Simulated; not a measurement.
A plane-wave DFT run (scalar-relativistic PAW potentials unless the input names others): input and command.

```yaml
crystal:
  lattice:
    - [1.7045948734, 0.984148309, 8.4115924527]
    - [-1.7045948734, 0.984148309, 8.4115924527]
    - [0.0, -1.9682966181, 8.4115924527]
  atoms:
    - { symbol: Hf, position: [0.221991, 0.221991, 0.221991] }
    - { symbol: Hf, position: [0.778009, 0.778009, 0.778009] }
    - { symbol: Hf, position: [0.0, 0.0, 0.0] }
    - { symbol: "N", position: [0.621885, 0.621885, 0.621885] }
    - { symbol: "N", position: [0.867737, 0.867737, 0.867737] }
    - { symbol: "N", position: [0.132263, 0.132263, 0.132263] }
    - { symbol: "N", position: [0.378115, 0.378115, 0.378115] }
basis:
  ecutwfc: 420
kpoints:
  mp_grid: { grid: [4, 4, 4] }
hamiltonian:
  xc: pbe
scf:
  occupations: { method: gaussian, width: 0.02 }
output:
  forces: true
  eigenvalues: true
  stress: true
```

```bash
dft run input.yaml --threads 2 --pin off --max-ram 5120MiB --backend cpu --events-out ev --progress --plain --runs-dir out
```

Abridged log:
```
Basis set: ecut = 420 eV, 1679 PW (Γ), FFT grids on a1−a3, a2−a3, a3, exchange–correlation on 48×48×120 points (8 copies of the dense FFT grid, shifted against one another)
Bands: 59, of which v1, the nominal top of the filled ones, is band 49 counted from 1 (48 counted from 0)
Symmetry: 12 space group operations
k-points: 13 of 64
SCF iter   1: F=—  HF=-48710.659165 eV  |F-HF|=—  |Δ(HF+E_count)|=         —  Δρ=5.66e-3  dr2=5.32e-2  ethr=1.77e-3  ⟨swp⟩=5.3  Hψ=2283  notcnv=0  defer=8
SCF iter   2: F=—  HF=-48710.650968 eV  |F-HF|=—  |Δ(HF+E_count)|=   8.20e-3  Δρ=2.20e-3  dr2=5.79e-3  ethr=5.42e-5  ⟨swp⟩=2.4  Hψ=1357  notcnv=0  defer=36
SCF iter   3: F=—  HF=-48710.650434 eV  |F-HF|=—  |Δ(HF+E_count)|=   5.34e-4  Δρ=1.11e-3  dr2=1.48e-3  ethr=5.91e-6  ⟨swp⟩=2.2  Hψ=1207  notcnv=0  defer=23
automatic band count: iteration 3 solves 58 bands in place of 59: the levels show a gap, and the empty bands left out lie too high to hold charge; the band table lists the bands solved (type scf.n_extra_bands for more)
SCF iter   4: F=—  HF=-48710.650398 eV  |F-HF|=—  |Δ(HF+E_count)|=   3.60e-5  Δρ=4.00e-4  dr2=1.43e-4  ethr=1.51e-6  ⟨swp⟩=2.0  Hψ=1451  notcnv=0  defer=23
SCF iter   5: F=—  HF=-48710.650352 eV  |F-HF|=—  |Δ(HF+E_count)|=   4.69e-5  Δρ=1.88e-4  dr2=3.38e-5  ethr=1.46e-7  ⟨swp⟩=2.0  Hψ=1355  notcnv=0  defer=23
SCF iter   6: F=—  HF=-48710.650346 eV  |F-HF|=—  |Δ(HF+E_count)|=   5.52e-6  Δρ=4.98e-5  dr2=2.36e-6  ethr=3.45e-8  ⟨swp⟩=2.0  Hψ=1163  notcnv=0  defer=23
SCF iter   7: F=—  HF=-48710.650347 eV  |F-HF|=—  |Δ(HF+E_count)|=   7.86e-7  Δρ=1.42e-5  dr2=1.72e-7  ethr=2.41e-9  ⟨swp⟩=2.0  Hψ=1370  notcnv=0  defer=23
SCF iter   8: F=—  HF=-48710.650347 eV  |F-HF|=—  |Δ(HF+E_count)|=   1.17e-7  Δρ=1.15e-5  dr2=9.57e-8  ethr=1.02e-10  ⟨swp⟩=8.1  Hψ=3347  notcnv=0
SCF iter   9: F=-48710.650347 eV  HF=-48710.650347 eV  |F-HF|=3.78e-10  |Δ(HF+E_count)|=   9.82e-8  Δρ=2.80e-6  dr2=6.29e-9  ethr=9.77e-11  ⟨swp⟩=4.8  Hψ=2827  notcnv=0
SCF 1 converged in 9 iterations: F = -48710.650347 eV  dr2 = 6.29e-9
SCF converged after 9 iterations
Free energy (F): -48710.650347 eV
Harris-Foulkes:  -48710.650347 eV  (|F-HF|=3.78e-10)
Internal energy: -48710.650347 eV  (E = F + TS)
E sigma→0 (E₀):  -48710.650347 eV
Fermi energy:    19.391135 eV
--- Forces (eV/Å), atoms counted from 1 ---
  atom   1  Hf     0.00000000     0.00000000     0.10947304
  atom   2  Hf     0.00000000     0.00000000    -0.10947304
  atom   3  Hf     0.00000000     0.00000000     0.00000000
  atom   4  N      0.00000000     0.00000000    -0.04622851
  atom   5  N      0.00000000     0.00000000    -0.03604610
  atom   6  N      0.00000000     0.00000000     0.03604610
  atom   7  N      0.00000000     0.00000000     0.04622851
--- Stress (GPa, compression-positive) ---
        1.720738       0.000000       0.000000
        0.000000       1.720738       0.000000
        0.000000       0.000000       1.619521
  P = ⅓ Tr σ = 1.6870 GPa (16.870 kbar)
```

Apart from outputs and empty bands, the input differs from a reference run on usual settings in kpoints.mp_grid.grid: [12, 12, 12] → [4, 4, 4]. The reference, at the same geometry (not necessarily relaxed), gave pressure 1.59 GPa, largest force 0.069 eV/Å, gap on the mesh 1.10 eV. This run converged in 9 SCF iterations (reference: 8) with an energy at zero smearing 5.63 meV/atom above the reference's, pressure 1.69 GPa, largest force 0.109 eV/Å, gap on the mesh 1.10 eV. Its k mesh is looser than usual, and the result moved.

Time: 2.2 s on 2 threads of Intel(R) Xeon(R) Platinum 8375C CPU @ 2.90GHz (Ice Lake) (shared host), peak memory 0.44 GiB.